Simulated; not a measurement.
# Ta2O5 under changes of volume

One of the cells (15.344 Å³/atom); the others are scaled copies at fixed shape and fractional positions:

```
Ta O
1.0
     3.40078    0.00000    0.00000
    -0.00806    3.86025    0.00000
    -0.69986   -0.10829    8.18171
Ta O
2 5
Direct
  0.51129 0.99623 0.53826
  0.90726 0.00856 0.98015
  0.58029 0.00034 0.77399
  0.98289 0.98619 0.43012
  0.47247 0.00858 0.10143
  0.49368 0.49348 0.54791
  0.99212 0.50661 0.95813
```

The cell comes from a database or a generator and needn't be the stable form of this composition.

| Property | Result |
| --- | --- |
| Program | unnamed code |
| Functional | PBEsol |
| Potentials or basis | all-electron LAPW, scalar-relativistic |
| Cutoff | 551 eV (chosen from the basis error) |
| Basis error allowed | 0.001 eV/atom |
| k mesh | 8 × 7 × 4 |
| Occupations | fermi-dirac, width 0.05 eV |
| Spin | no spin polarisation |

| volume (Å³/atom) | energy over the lowest point (meV/atom) | pressure (GPa) | gap on the mesh (eV) | largest force (eV/Å) |
| --- | --- | --- | --- | --- |
| 14.423 | 10.55 | 7.4 | 2.76 | 0.867 |
| 14.730 | 1.01 | 2.7 | 2.70 | 0.420 |
| 15.037 | 0.00 | -1.5 | 2.63 | 0.299 |
| 15.344 | 6.66 | -5.3 | 2.57 | 0.431 |
| 15.651 | 20.19 | -8.7 | 2.51 | 0.784 |
| 15.958 | 39.90 | -11.8 | 2.45 | 1.116 |
| 16.265 | ? | ? | ? | ? |

Task: What does the run at 16.265 Å³/atom give?

Result: Energy over the lowest point 65.14 meV/atom; pressure -14.5 GPa; gap on the mesh 2.38 eV; largest force 1.425 eV/Å.

Worked out: A Birch-Murnaghan fit of order 3 (a polynomial in V^(-2/3)) to the other rows has its minimum at 14.92 Å³/atom with B0 = V·E''(V) = 202 GPa and B' = 4.3 at fixed shape and positions, which overstates the stiffness. It gives 65.16 meV/atom at 16.265 Å³/atom, against the run's 65.14, and -dE/dV = -14.5 GPa, against -14.5. A straight line through the other rows of the gap, of slope -3.08 eV per unit of ln V, extrapolates to 2.39 eV, against the run's 2.38.

Energies are extrapolated to zero smearing.

Caveats: spin-orbit coupling is left out, which moves the levels of the heavy elements; an odd mesh through Γ misses points on the zone boundary, where band edges often lie; forces of over 1 eV/Å show positions far from the minimum, so gaps and moduli don't describe the material at rest (some runs).

Timing: 7 timed runs behind this (PBEsol single point; inputs of 7 atoms) took 4.7 to 5.2 min of wall time each (median 4.8 min), on 4 threads of Intel Xeon Platinum 8375C (Ice Lake). Launch command: `dft run input.yaml --threads 4 --pin off --max-ram 12288MiB --backend cpu --events-out ev --progress --plain --runs-dir out`. The hosts were shared, so the times are rough. The program was a development build.
